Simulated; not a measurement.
**Stress against strain in AgBr**

```yaml
crystal:
  lattice:
    - [0.00000, 2.88605, 2.88605]
    - [2.88605, 0.00000, 2.88605]
    - [2.88605, 2.88605, 0.00000]
  atoms:
    - { symbol: Ag, position: [0.50000, 0.50000, 0.50000] }
    - { symbol: Br, position: [0.00000, 0.00000, 0.00000] }
```

Atoms are numbered in the order listed.

The cell comes from COD entry 9011682, which wasn't checked; take it as a given geometry.

Computed with DFT, LDA, all-electron LAPW, scalar-relativistic.

The runs use a Γ-centred 7×7×7 k mesh, Fermi–Dirac smearing of 0.03 eV, basis error target 0.5 meV/atom, no spin polarisation.

The strain is applied along the Cartesian axes of the cell as listed (the other components stay zero). Fractional coordinates are held (clamped ions).

σ is the change of stress from the unstrained cell, whose pressure is -4.83 GPa (positive in compression); in σ tension is positive, so slopes are stress–strain coefficients at that pressure.

Only quantities that a quadratic follows smoothly over the whole series are listed; rougher ones are left out.

```csv
εxx = εyy,σzz (GPa),σxx (GPa)
-0.0300,-2.07,-3.08
-0.0100,-0.65,-0.84
0.0000,0.00,0.00
0.0100,0.61,0.69
0.0200,1.18,1.25
0.0300,1.71,1.69
```

(1) Fit the series and read off the stiffness at zero strain.

(2) One run, at εxx = εyy = -0.0200, is withheld. Predict its row.

Answers

(1) Least-squares fits y = p0 + p1 x + p2 x² to the rows give σzz (GPa): p1 = 63, p2 = -200; σxx (GPa): p1 = 79, p2 = -770. So 2 C12 = 63 GPa and C11 + C12 = 79 GPa.

(2) The fits give -1.34, -1.89; the run gave -1.34, -1.86.

Time and hardware: 7 timed runs behind this (inputs of 2 atoms) took 9.1 to 20 s of wall time each (median 11 s), on one thread of Arm Neoverse V2 or Intel Xeon Platinum 8488C (Sapphire Rapids). Launch command: `dft run input.yaml --threads 1 --pin off --max-ram 3072MiB --backend cpu --events-out ev --progress --plain --runs-dir out`. The hosts were shared, and the program was a development build.
